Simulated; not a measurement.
# YCl (R-3m): notebook, part 2 of 2

The steps go on from the part before.

## 10. Band structure, PBEsol, spin-orbit coupling, no magnetisation

The input, input.yaml:

```yaml
crystal:
  lattice:
    - [1.87615, 1.0831957075, 9.175]
    - [-1.87615, 1.0831957075, 9.175]
    - [0.0, -2.1663914151, 9.175]
  atoms:
    - { symbol: "Y", position: [0.78317, 0.78317, 0.78317] }
    - { symbol: "Y", position: [0.21683, 0.21683, 0.21683] }
    - { symbol: Cl, position: [0.6117, 0.6117, 0.6117] }
    - { symbol: Cl, position: [0.3883, 0.3883, 0.3883] }
hamiltonian:
  xc: pbesol
  pseudopotentials: { kind: paw_fr }
magnetization:
  noncollinear: true
  spin_orbit: true
kpoints:
  mp_grid: { grid: [8, 8, 8] }
  band_path:
    path:
      - [[0.0, 0.0, 0.0], [0.5, 0.0, 0.0], [0.5, 0.1759586935, -0.1759586935]]
      - [[0.8240413065, 0.5, 0.1759586935], [0.5, 0.5, 0.5], [0.0, 0.0, 0.0], [0.3379793468, 0.0, -0.3379793468]]
      - [[0.6620206532, 0.3379793468, 0.0], [0.5, 0.5, 0.0], [0.6620206532, 0.6620206532, 0.1759586935], [0.5, 0.5, 0.5]]
      - [[0.5, 0.0, 0.0], [0.8240413065, 0.3379793468, 0.3379793468]]
    npoints: 14
scf:
  occupations: { method: fermi_dirac, width: 0.05 }
  n_extra_bands: 10
output:
  forces: true
  stress: true
  eigenvalues: true
  fatbands: false
```

Potentials or basis: built-in PAW.

The run is started by

```console
> dft run input.yaml --threads 2 --pin off --max-ram 5632MiB --backend cpu --events-out ev --progress --plain --runs-dir out
```

Standard output:

```text
Warning: RAYON_NUM_THREADS=2 ignored (pool sized by the plan → 2); use --threads N
basis.fft_grid_basis auto: the FFT boxes are laid along the combinations [[1, 0, -1], [0, 1, -1], [0, 0, 1]] of the cell's own vectors, 3.752, 3.752 and 9.427 Å long. The dense box has 27×27×64 points. Along the cell's own vectors, as sized, it would have 64×64×64, 5.62 times as many. Of the 12 symmetry operations that the crystal satisfies within crystal.symmetry.tolerance (time reversal apart; of a slab, those that keep its plane) the dense box along the cell's own vectors carries 12, and the one as laid loses 8 of those. basis.fft_grid_basis: typed keeps the cell's own vectors: state it where this run's energies or levels are differenced outside the engine with another run's, or held beside a run that keeps those vectors.
scf.n_extra_bands = 10 over 36 filled bands (N_el = 36.0): the run solves 46 bands
Engine: dft, aarch64-unknown-linux-gnu
Pseudopotentials: kind: paw_fr
Pseudopotential: Y, paw_fr, valence charge 11, recommended cutoff 420 eV (normal), Y.paw#standard-fr
[... 73 lines left out ...]
  max |Σ_I F_I| component: 6.94e-18 eV/Å
--- Stress (GPa, compression-positive) ---
       -1.319197       0.000000       0.000000
        0.000000      -1.319197      -0.000000
        0.000000      -0.000000       0.744495
  P = ⅓ Tr σ = -0.6313 GPa (-6.313 kbar)
--- Band table (eV; the first three rows and the last of 65) ---
  k-point 0: bands = ["-35.2655", "-35.2655", "-35.2250", "-35.2250", "-16.2786", "-16.2786", "-16.1429", "-16.1429", "-14.9313", "-14.9313", "-14.7210", "-14.7210", "-14.7083", "-14.7083", "-14.6510", "-14.6510", "-9.1606", "-9.1606", "-8.9580", "-8.9580", "1.5028", "1.5028", "2.5128", "2.5128", "3.1133", "3.1133", "3.1936", "3.1936", "3.2314", "3.2314", "3.3114", "3.3114", "5.3960", "5.3960", "7.4975", "7.4975", "9.1509", "9.1509", "9.1958", "9.1958", "9.4354", "9.4354", "9.7041", "9.7041", "9.7508", "9.7508"]
  k-point 1: bands = ["-35.2603", "-35.2603", "-35.2225", "-35.2225", "-16.2855", "-16.2855", "-16.1609", "-16.1609", "-14.9334", "-14.9334", "-14.7713", "-14.7713", "-14.7024", "-14.7024", "-14.6784", "-14.6784", "-9.1160", "-9.1160", "-8.9318", "-8.9318", "1.6415", "1.6415", "2.5664", "2.5664", "2.8821", "2.8821", "2.9278", "2.9278", "3.1107", "3.1107", "3.2432", "3.2432", "5.6567", "5.6567", "7.4276", "7.4276", "8.7092", "8.7092", "9.2594", "9.2594", "9.4844", "9.4844", "9.8135", "9.8135", "9.9261", "9.9261"]
  k-point 2: bands = ["-35.2472", "-35.2472", "-35.2170", "-35.2170", "-16.3042", "-16.3042", "-16.2089", "-16.2089", "-14.9459", "-14.9459", "-14.8395", "-14.8395", "-14.7764", "-14.7764", "-14.6894", "-14.6894", "-9.0092", "-9.0092", "-8.8714", "-8.8714", "1.8953", "1.8953", "2.2602", "2.2602", "2.3957", "2.3957", "2.7472", "2.7472", "2.9935", "2.9935", "3.1496", "3.1496", "6.0830", "6.0830", "7.3484", "7.3484", "7.9966", "7.9966", "9.1474", "9.1474", "9.5335", "9.5335", "10.2181", "10.2181", "10.5032", "10.5032"]
  k-point 64: bands = ["-35.2655", "-35.2655", "-35.2250", "-35.2250", "-16.2782", "-16.2782", "-16.1433", "-16.1433", "-14.9303", "-14.9303", "-14.7223", "-14.7223", "-14.7083", "-14.7083", "-14.6510", "-14.6510", "-9.1371", "-9.1371", "-8.9821", "-8.9821", "1.6789", "1.6789", "2.2243", "2.2243", "3.1407", "3.1407", "3.2014", "3.2014", "3.2222", "3.2222", "3.2817", "3.2817", "5.7834", "5.7834", "7.1914", "7.1914", "9.1126", "9.1126", "9.1586", "9.1586", "9.3207", "9.3207", "9.7601", "9.7601", "9.8027", "9.8027"]
```

It took 90 s on 2 threads of Arm Neoverse V1, shared host; peak memory 0.89 GiB.

What came out:

| Quantity | Value |
| --- | --- |
| Free energy | -9719.1312 eV |
| Pressure | -0.6 GPa |
| Largest force | 0.146 eV/Å |
| Band gap on the k mesh | none (metal or under the smearing width) |

Forces on the atoms (eV/Å):
```
Y    0.000  0.000 -0.146
Y    0.000  0.000  0.146
Cl   0.000  0.000 -0.037
Cl   0.000  0.000  0.037
```

Levels at the corners of the path, in eV from the Fermi level:
```
point  band 32  band 33  band 34  band 35  band 36  band 37  band 38  band 39  band 40  band 41
    Γ    -4.13    -2.05    -2.05     0.05     0.05     1.71     1.71     1.75     1.75     1.99
    L    -4.44    -0.51    -0.51    -0.26    -0.26    -0.03    -0.03     1.08     1.08     2.49
   B1    -4.63    -0.39    -0.39    -0.04    -0.04     0.00     0.00     2.36     2.36     2.52
    B    -4.63    -0.39    -0.39    -0.04    -0.04     0.00     0.00     2.36     2.36     2.52
    Z    -4.16    -1.66    -1.66    -0.25    -0.25     1.67     1.67     1.72     1.72     1.88
    Γ    -4.13    -2.05    -2.05     0.05     0.05     1.71     1.71     1.75     1.75     1.99
    X    -4.63    -0.39    -0.39    -0.04    -0.04     0.00     0.00     2.38     2.38     2.52
    Q    -4.63    -0.39    -0.39    -0.04    -0.04     0.00     0.00     2.38     2.38     2.52
    F    -4.41    -0.64    -0.64    -0.15    -0.15    -0.08    -0.08     1.19     1.19     2.44
   P1    -4.42    -0.62    -0.62    -0.16    -0.16    -0.07    -0.07     1.16     1.16     2.45
    Z    -4.16    -1.66    -1.66    -0.25    -0.25     1.67     1.67     1.72     1.72     1.88
    L    -4.44    -0.51    -0.51    -0.26    -0.26    -0.03    -0.03     1.08     1.08     2.49
    P    -4.42    -0.62    -0.62    -0.16    -0.16    -0.07    -0.07     1.16     1.16     2.45
```

Caveat: the PAW data sets come from PBE, with cores solved anew for the run's functional, which leaves a small shift of forces and pressure.
